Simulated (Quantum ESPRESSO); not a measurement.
**Si: relaxation of the atoms with LDA**

Si, a slab with vacuum:

```
Si
1.0
     3.83132    0.00000    0.00000
    -1.91566    3.31802    0.00000
     0.00000    0.00000   22.13065
Si
6
Direct
  0.66667 0.33333 0.83890
  0.33333 0.66667 0.87496
  0.33333 0.66667 0.98197
  0.66667 0.33333 0.01803
  0.66667 0.33333 0.12504
  0.33333 0.66667 0.16110
```

The slab is cut from a database's or a generator's crystal, which needn't be the stable form of the element.

| Item | Value |
| --- | --- |
| Program | Quantum ESPRESSO 7.5 |
| Task | relaxation of the atoms |
| Functional | LDA |
| Potentials or basis | PseudoDojo 0.4.1 SR LDA stringent |
| Cutoff | 435 eV |
| Density cutoff | 1742 eV |
| k mesh | 8 × 8 × 1 |
| Occupations | cold, width 0.1 eV |
| Spin | no spin polarisation |
| Boundary across the vacuum | esm |
| Form of the LDA correlation | PW92 |
| Fixed atoms | 1 × 2 × 3 |
| Most ionic steps | 30 |
| Forc conv thr | 0.001 Ry/bohr |
| Etot conv thr | 0.0001 Ry |
| Upscale | 10 |
| Ion dynamics | bfgs |
| Assume isolated | esm |
| Esm bc | bc1 |
| Mixing mode | local-TF |
| Mixing beta | 0.3 |
| Most SCF iterations | 150 |
| SCF threshold | 1.2e-07 Ry |

```
Energy gained by relaxing : 10.0 meV/atom
Ionic steps               : 14
Band gap on the k mesh    : 0.16 eV, indirect (least direct gap 0.22 eV)
```

The path:
```
step  energy change (eV)  largest force (eV/Å)
   1              0.0000                0.6725
   2             -0.0173                0.5641
   3             -0.0297                0.4534
   4             -0.0403                0.2974
   5             -0.0450                0.1945
   6             -0.0467                0.2291
   7             -0.0489                0.2341
   8             -0.0519                0.2058
   9             -0.0550                0.1536
  10             -0.0561                0.1867
  11             -0.0576                0.1803
  12             -0.0592                0.1033
  13             -0.0596                0.0398
  14             -0.0597                0.0106
```

Final structure:
```cif
data_structure
_symmetry_space_group_name_H-M 'P 1'
_symmetry_Int_Tables_number 1
_cell_length_a 3.8313
_cell_length_b 3.8313
_cell_length_c 22.1307
_cell_angle_alpha 90.000
_cell_angle_beta 90.000
_cell_angle_gamma 120.000
_cell_volume 281.33
loop_
_atom_site_label
_atom_site_type_symbol
_atom_site_fract_x
_atom_site_fract_y
_atom_site_fract_z
_atom_site_occupancy
Si1 Si 0.66667 0.33333 0.83890 1
Si2 Si 0.33333 0.66667 0.87496 1
Si3 Si 0.33333 0.66667 0.98197 1
Si4 Si 0.66667 0.33333 0.01527 1
Si5 Si 0.66667 0.33333 0.12345 1
Si6 Si 0.33333 0.66667 0.15280 1
```

Levels at points of the mesh, in eV from the valence-band top:
```
            k point  band 10  band 11  band 12  band 13  band 14  band 15
 (0.00, 0.00, 0.00)    -0.65     0.00     0.00     0.84     1.29     2.49
(0.00, -0.50, 0.00)    -2.12    -1.44    -0.77     0.20     0.67     1.44
```

Wall time 4.1 min on 2 MPI ranks on Arm Neoverse V2, on a shared host, peak memory 0.22 GiB a rank.

Caveat: this smearing can shift energies of a crystal with a gap.
